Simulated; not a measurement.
All numbers below come from DFT PBE, scalar-relativistic, plane waves, PAW. All cells share a 420 eV cutoff and Γ-centred k meshes spaced at most about 0.3 Å⁻¹ (about 0.25 or finer for metals, 2π included). No spin polarisation in the final relaxations.

All energies are static (0 K, no zero-point motion).

Compare these two cells of ZrS3, each relaxed at this level.

A.

```cif
data_structure
_symmetry_space_group_name_H-M 'P2_1/m'
_symmetry_Int_Tables_number 11
_cell_length_a 5.1940
_cell_length_b 3.6497
_cell_length_c 9.8495
_cell_angle_alpha 90.000
_cell_angle_beta 96.210
_cell_angle_gamma 90.000
_cell_volume 185.62
loop_
_atom_site_label
_atom_site_type_symbol
_atom_site_symmetry_multiplicity
_atom_site_Wyckoff_symbol
_atom_site_fract_x
_atom_site_fract_y
_atom_site_fract_z
_atom_site_occupancy
Zr1 Zr 2 e 0.27911 0.75000 0.64137 1
S1 S 2 e 0.88896 0.75000 0.19838 1
S2 S 2 e 0.23966 0.25000 0.45018 1
S3 S 2 e 0.51217 0.25000 0.80224 1
```

B.

```cif
data_structure
_symmetry_space_group_name_H-M 'Cm'
_symmetry_Int_Tables_number 8
_cell_length_a 5.9674
_cell_length_b 4.6325
_cell_length_c 7.3727
_cell_angle_alpha 90.000
_cell_angle_beta 96.862
_cell_angle_gamma 90.000
_cell_volume 202.35
loop_
_atom_site_label
_atom_site_type_symbol
_atom_site_symmetry_multiplicity
_atom_site_Wyckoff_symbol
_atom_site_fract_x
_atom_site_fract_y
_atom_site_fract_z
_atom_site_occupancy
Zr1 Zr 2 a 0.68310 0.00000 0.92879 1
S1 S 4 b 0.39739 0.24298 0.67994 1
S2 S 2 a 0.11662 0.00000 0.08655 1
```

Problem. Which would you expect to be lower, and how large is the difference?

Solution. A is lower, by 0.31 eV/atom. A has space group P2_1/m (No. 11), 23.2 Å³/atom and a gap of 1.14 eV on its mesh; B has space group Cm (No. 8), 25.3 Å³/atom and no gap. Counting S atoms around Zr (those within 1.25 times the shortest such distance or 1.15 times the sum of covalent radii, 1.27 where that leaves under three), A has Zr 8 and B has Zr 7. A holds S–S pairs (shortest 2.08 Å); B holds S–S chains (shortest 2.25 Å). In A, Zr is surrounded by 8 S at 2.61–2.75 Å; S on its first site has 1 S at 2.08 Å and 2 Zr at 2.62 Å; around S on its second site lie 4 Zr at 2.61–2.75 Å; 1 more site not described. In B, around Zr lie 7 S at 2.61–2.71 Å; S on a site of symmetry 1 has 2 S at 2.25–2.38 Å and 2 Zr at 2.61–2.64 Å; S on a site of symmetry m has 3 Zr at 2.64–2.71 Å. Origin: A is a Materials Project cell, relaxed; B was invented.

No dispersion correction is applied, so the spacing and binding between layers, chains or molecules are poorly described (P2_1/m, Cm), and this can change margins and order among such cells. Kohn–Sham gaps at this level usually fall short of measured ones. Cells relaxed within their symmetry can be saddle points.

Run times: of two of the runs behind this (PBE cell relaxation; inputs of 4 to 8 atoms), the shorter took 64 s of wall time and the longer 12 min, on one thread of Arm Neoverse V2. Launch command: `dft run input.yaml --threads 1 --pin off --max-ram 2560MiB --backend cpu --events-out ev --progress --plain --runs-dir out`. The hosts were shared, so the times are rough. The program was a development build.
